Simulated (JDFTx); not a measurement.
# MoSeS in JDFTx: reference runs

Reference runs on MoSeS: the cell as given.

Program: JDFTx 1.7.0 (patched build). These are calculated values, not measurements. Logs are shortened: lines on timing, memory, paths and dates and some standing lists are left out, and cuts for length are marked. The log counts tension as positive stress, the text compression.

## (1) The slab as given

The cell holds a slab with vacuum, 6 atoms: a = 3.250 Å, b = 3.250 Å, c = 22.182 Å, α = 90.00°, β = 90.00°, γ = 120.00°.

## (2) Single point, PBEsol

Input file MoSeS.in:

```
lattice \
    6.1412460660    -3.0706230329     0.0000000000 \
    0.0000000000     5.3184751040     0.0000000000 \
    0.0000000000     0.0000000000    41.9179716571
coords-type Lattice
ion Mo     0.6666666667     0.3333333333     0.4502804000 1
ion Mo     0.3333333333     0.6666666667     0.1515908800 1
ion Se     0.3333333333     0.6666666667     0.3745676000 1
ion Se     0.3333333333     0.6666666667     0.5259365200 1
ion S      0.6666666667     0.3333333333     0.2206846200 1
ion S      0.6666666667     0.3333333333     0.0825439800 1

ion-species pseudo/Mo.upf
ion-species pseudo/Se.upf
ion-species pseudo/S.upf
elec-cutoff 43 344
elec-ex-corr gga-PBEsol
kpoint-folding 9 9 2
elec-smearing Fermi 0.0018374661
elec-n-bands 46
electronic-SCF nIterations 100 energyDiffThreshold 1e-09
electronic-minimize nIterations 30 energyDiffThreshold 1e-7
converge-empty-states yes
forces-output-coords Cartesian

dump-name run.$VAR
dump End Ecomponents EigStats BandEigs Kpoints Forces Stress
```

Potentials or basis: PseudoDojo-SR-PBEsol-0.4.1-standard with smoothed tails.

Launch:

```
$ jdftx -c 1 -i MoSeS.in -o MoSeS.out
```

Log:

```text
*************** JDFTx 1.7.0 (patched build) ***************

Input parsed successfully to the following command list (including defaults):
[... the input with its defaults ...]

---------- Setting up symmetries ----------

Found 24 point-group symmetries of the bravais lattice
Found 6 space-group symmetries with basis
Applied RMS atom displacement 3.54565e-10 bohrs to make symmetries exact.

---------- Initializing the Grid ----------
R =
[      6.14125     -3.07062            0  ]
[            0      5.31848            0  ]
[            0            0       41.918  ]
unit cell volume = 1369.13
G =
[    1.02311   0.590694         -0  ]
[          0    1.18139          0  ]
[          0         -0   0.149892  ]
Minimum fftbox size, Smin = [  52  52  352  ]
Chosen fftbox size, S = [  54  54  360  ]

---------- Initializing tighter grid for wavefunction operations ----------
R =
[      6.14125     -3.07062            0  ]
[            0      5.31848            0  ]
[            0            0       41.918  ]
unit cell volume = 1369.13
G =
[    1.02311   0.590694         -0  ]
[          0    1.18139          0  ]
[          0         -0   0.149892  ]
Minimum fftbox size, Smin = [  40  40  248  ]
Chosen fftbox size, S = [  40  40  250  ]

---------- Exchange Correlation functional ----------
Initalized PBEsol GGA exchange.
Initalized PBEsol GGA correlation.

---------- Setting up pseudopotentials ----------
Width of ionic core gaussian charges (only for fluid interactions / plotting) set to 0

Reading pseudopotential file 'pseudo/Mo.upf':
  'Mo' pseudopotential, 'PBESOL' functional
  Generated using ONCVPSP code by D. R. Hamann
  14 valence electrons, 4 orbitals, 6 projectors, 1001 radial grid points, with lMax = 2
    4S    l: 0   occupation:  2.0   eigenvalue: -2.363064
    4P    l: 1   occupation:  6.0   eigenvalue: -1.413234
    4D    l: 2   occupation:  5.0   eigenvalue: -0.138516
    5S    l: 0   occupation:  1.0   eigenvalue: -0.151378
  Core radius for overlap checks: 1.35 bohrs.

Reading pseudopotential file 'pseudo/Se.upf':
  'Se' pseudopotential, 'PBESOL' functional
  Generated using ONCVPSP code by D. R. Hamann
  16 valence electrons, 3 orbitals, 6 projectors, 1001 radial grid points, with lMax = 2
    3D    l: 2   occupation: 10.0   eigenvalue: -1.952113
    4S    l: 0   occupation:  2.0   eigenvalue: -0.635470
    4P    l: 1   occupation:  4.0   eigenvalue: -0.239251
  Core radius for overlap checks: 1.83 bohrs.

Reading pseudopotential file 'pseudo/S.upf':
  'S' pseudopotential, 'PBESOL' functional
[... 37 lines left out ...]
	FillingsUpdate:  mu: +0.140105088  nElectrons: 72.000000
LCAOMinimize: Iter:  10  F: -380.1917045508299111  |grad|_K:  9.672e-07  alpha:  4.098e-01  linmin: -9.913e-06  cgtest:  1.143e-02
LCAOMinimize: Converged (|Delta F|<1.000000e-06 for 2 iters).

-------- Electronic minimization -----------
Will mix electronic density at each iteration.
	FillingsUpdate:  mu: +0.140105088  nElectrons: 72.000000
	FillingsUpdate:  mu: +0.128708430  nElectrons: 72.000000
SCF: Cycle:  0   F: -380.328960575318035   dF: -1.373e-01   |Residual|: 2.064e-01   |deigs|: 3.011e-02
	FillingsUpdate:  mu: +0.134532289  nElectrons: 72.000000
SCF: Cycle:  1   F: -380.454238920771900   dF: -1.253e-01   |Residual|: 1.032e-01   |deigs|: 7.647e-03
	FillingsUpdate:  mu: +0.137614968  nElectrons: 72.000000
SCF: Cycle:  2   F: -380.488730297522068   dF: -3.449e-02   |Residual|: 3.733e-02   |deigs|: 5.841e-03
	FillingsUpdate:  mu: +0.142855508  nElectrons: 72.000000
SCF: Cycle:  3   F: -380.493729495899458   dF: -4.999e-03   |Residual|: 2.164e-02   |deigs|: 4.353e-03
	FillingsUpdate:  mu: +0.144957676  nElectrons: 72.000000
SCF: Cycle:  4   F: -380.493883500360482   dF: -1.540e-04   |Residual|: 8.934e-03   |deigs|: 3.369e-03
	FillingsUpdate:  mu: +0.147998652  nElectrons: 72.000000
SCF: Cycle:  5   F: -380.494962389300213   dF: -1.079e-03   |Residual|: 6.368e-03   |deigs|: 2.543e-03
	FillingsUpdate:  mu: +0.152126865  nElectrons: 72.000000
SCF: Cycle:  6   F: -380.495598752822559   dF: -6.364e-04   |Residual|: 5.354e-03   |deigs|: 4.279e-03
	FillingsUpdate:  mu: +0.155035830  nElectrons: 72.000000
SCF: Cycle:  7   F: -380.496086522081214   dF: -4.878e-04   |Residual|: 5.482e-03   |deigs|: 2.699e-03
[... 19 lines left out ...]
SCF: Cycle: 17   F: -380.496668142081546   dF: -4.955e-08   |Residual|: 2.103e-05   |deigs|: 1.199e-04
	FillingsUpdate:  mu: +0.169405748  nElectrons: 72.000000
SCF: Cycle: 18   F: -380.496668159702722   dF: -1.762e-08   |Residual|: 1.457e-05   |deigs|: 6.245e-05
	FillingsUpdate:  mu: +0.169391671  nElectrons: 72.000000
SCF: Cycle: 19   F: -380.496668165825724   dF: -6.123e-09   |Residual|: 1.413e-05   |deigs|: 2.781e-05
	FillingsUpdate:  mu: +0.169390466  nElectrons: 72.000000
SCF: Cycle: 20   F: -380.496668172008810   dF: -6.183e-09   |Residual|: 1.345e-05   |deigs|: 1.768e-05
	FillingsUpdate:  mu: +0.169390646  nElectrons: 72.000000
SCF: Cycle: 21   F: -380.496668178953655   dF: -6.945e-09   |Residual|: 1.044e-05   |deigs|: 3.363e-05
	FillingsUpdate:  mu: +0.169391473  nElectrons: 72.000000
SCF: Cycle: 22   F: -380.496668182066117   dF: -3.112e-09   |Residual|: 7.254e-06   |deigs|: 6.122e-05
	FillingsUpdate:  mu: +0.169392015  nElectrons: 72.000000
SCF: Cycle: 23   F: -380.496668182600217   dF: -5.341e-10   |Residual|: 4.150e-06   |deigs|: 4.171e-05
	FillingsUpdate:  mu: +0.169392044  nElectrons: 72.000000
SCF: Cycle: 24   F: -380.496668182671897   dF: -7.168e-11   |Residual|: 2.828e-06   |deigs|: 9.492e-06
SCF: Converged (|Delta E|<1.000000e-09 for 2 iters).

Setting wave functions to eigenvectors of Hamiltonian
Converging empty states (this may take a while):
EmptyStates: None of the convergence criteria satisfied.
|deigs|: 8.655e-05

# Stress tensor in Cartesian coordinates [Eh/a0^3]:
[  7.61991e-05            0            0  ]
[            0  7.61991e-05            0  ]
[            0            0  2.88526e-05  ]

# Ionic positions in lattice coordinates:
ion Mo   0.666666666666667   0.333333333333333   0.450280400000000 1
ion Mo   0.333333333333333   0.666666666666667   0.151590880000000 1
ion Se   0.333333333333333   0.666666666666667   0.374567600000000 1
ion Se   0.333333333333333   0.666666666666667   0.525936520000000 1
ion S   0.666666666666667   0.333333333333333   0.220684620000000 1
ion S   0.666666666666667   0.333333333333333   0.082543980000000 1

# Forces in Cartesian coordinates:
force Mo   0.000000000000000  -0.000000000000000  -0.000053647604082 1
force Mo   0.000000000000000  -0.000000000000000  -0.000089486411160 1
force Se   0.000000000000000   0.000000000000000   0.002086465344812 1
force Se   0.000000000000000   0.000000000000000  -0.002581620428804 1
force S   0.000000000000000   0.000000000000000  -0.002573722449793 1
force S   0.000000000000000   0.000000000000000   0.003241464658484 1

# Energy components:
   Eewald =      541.5663311747144917
       EH =      877.8962078663947750
     Eloc =    -1873.7112287831428148
      Enl =      -84.9252179019174065
      Exc =      -74.7627530751185674
 Exc_core =       24.4884623207741221
       KE =      208.9515313434432642
-------------------------------------
     Etot =     -380.4966670548521392
       TS =        0.0000011278197674
-------------------------------------
        F =     -380.4966681826718968

IonicMinimize: Iter:   0  F: -380.496668182671897  |grad|_K:  1.251e-03
IonicMinimize: None of the convergence criteria satisfied after 0 iterations.

#--- Lowdin population analysis ---
# oxidation-state Mo +0.162 +0.323
# oxidation-state Se +0.009 +0.008
# oxidation-state S -0.066 -0.062

Dumping 'run.eigStats' ...
	eMin: -2.103396 at state 0 ( [ +0.000000 +0.000000 +0.000000 ] spin 0 )
	HOMO: +0.155858 at state 23 ( [ +0.333333 +0.333333 +0.500000 ] spin 0 )
	mu  : +0.169394
	LUMO: +0.182665 at state 22 ( [ +0.333333 +0.333333 +0.000000 ] spin 0 )
	eMax: +0.424490 at state 19 ( [ +0.222222 +0.222222 +0.500000 ] spin 0 )
	HOMO-LUMO gap: +0.026807
	Optical gap  : +0.026807 at state 23 ( [ +0.333333 +0.333333 +0.500000 ] spin 0 )
WARNING: the last solve of the electrons (or of bands or displaced states from it) ended unconverged.
Done!
[note: mu as printed may lie anywhere between the filled and the empty levels]
```

It took 17 min on 1 thread of Intel Xeon 6975P-C (Granite Rapids), shared host; peak memory 1.2 GiB.

What came out:

```
Free energy            : -10353.8418 eV
Largest force          : 0.167 eV/Å
Band gap on the k mesh : 0.73 eV, direct
```

Forces on the atoms (eV/Å):
```
Mo   0.000  0.000 -0.003
Mo   0.000  0.000 -0.005
Se   0.000  0.000  0.107
Se   0.000  0.000 -0.133
S    0.000  0.000 -0.132
S    0.000  0.000  0.167
```

Stress tensor (GPa, compression positive):
```
-2.24  0.00  0.00
 0.00 -2.24  0.00
 0.00  0.00 -0.85
```

Levels at points of the mesh, in eV from the valence-band top:
| k point | band 32 | band 33 | band 34 | band 35 | band 36 | band 37 | band 38 | band 39 | band 40 | band 41 |
| --- | --- | --- | --- | --- | --- | --- | --- | --- | --- | --- |
| (0.00, 0.00, 0.00) | -1.67 | -1.05 | -1.05 | -0.57 | -0.09 | 1.97 | 1.97 | 2.31 | 2.31 | 3.03 |
| (0.00, 0.00, 0.50) | -1.67 | -1.05 | -1.05 | -0.57 | -0.09 | 1.97 | 1.97 | 2.31 | 2.31 | 3.03 |

Caveat: the empty levels aren't tightly converged.
